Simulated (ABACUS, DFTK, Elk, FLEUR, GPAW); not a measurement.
# Fitting the PBEsol energy curve of Si

The structure is cubic, space group Fd-3m (No. 227). Conventional cell: a = 5.444 Å, b = 5.444 Å, c = 5.444 Å, α = 90.00°, β = 90.00°, γ = 90.00°. Si (site symmetry -43m) has 4 Si at 2.36 Å as nearest neighbours.

The cell was scaled at fixed shape and fractions and run with ABACUS, PseudoDojo NC SR 0.4.1 PBEsol standard, plane waves, cutoff 490 eV; PBEsol, k mesh 8 × 8 × 8 on the cell of 2 atoms, fermi-dirac occupations of 0.05 eV, no spin polarisation, no spin-orbit coupling. Energies are those that the program minimises, any entropy of the smearing included.

```tsv
V (Å³/atom)	energy over the lowest row (meV/atom)
18.9549	18.180
19.3582	?
19.7615	0.794
20.1648	0.000
20.5681	3.790
20.9714	11.687
21.3746	23.286
```

**Question.** Fit the third-order Birch-Murnaghan form, give V0, B0 and B′, and predict the energy left open.

**Answer.** With y = (V0/V)^(2/3), E = E0 + (9 V0 B0/16) [(y - 1)³ B′ + (y - 1)² (6 - 4y)]. Least squares through the rows shown give V0 = 20.0279 Å³/atom, E0 = -0.265 meV, B0 = 93.39 GPa (1 eV/Å³ = 160.218 GPa) and B′ = 4.24, with a largest miss of 0.005 meV. At V = 19.3582 the form with these constants gives 6.661 meV; the run gave 6.669 meV an atom. Other set-ups at this level, from all their volumes (Å³/atom, GPa): DFTK, PseudoDojo SR PBEsol 0.4.1 standard (PBEsol): V0 20.028, B0 93.4; Elk, all-electron APW+lo, large basis: V0 20.053, B0 93.61; FLEUR, all-electron, FLAPW: V0 20.044, B0 93.65; GPAW, PAW data sets generated for this functional: V0 20.108, B0 93.78. Measured volume: 20.02 Å³/atom at 295.65 K (a printed reference work), so the fit lies +0.0 % from it. The runs are for a static lattice.

Wall time of the runs with 2 atoms in the input, where recorded: PBEsol equation of state in GPAW, 47 s on one thread. They ran on various AMD EPYC and Intel Xeon processors. Each time covers all that its run computed. The hosts were shared, so the times are rough.
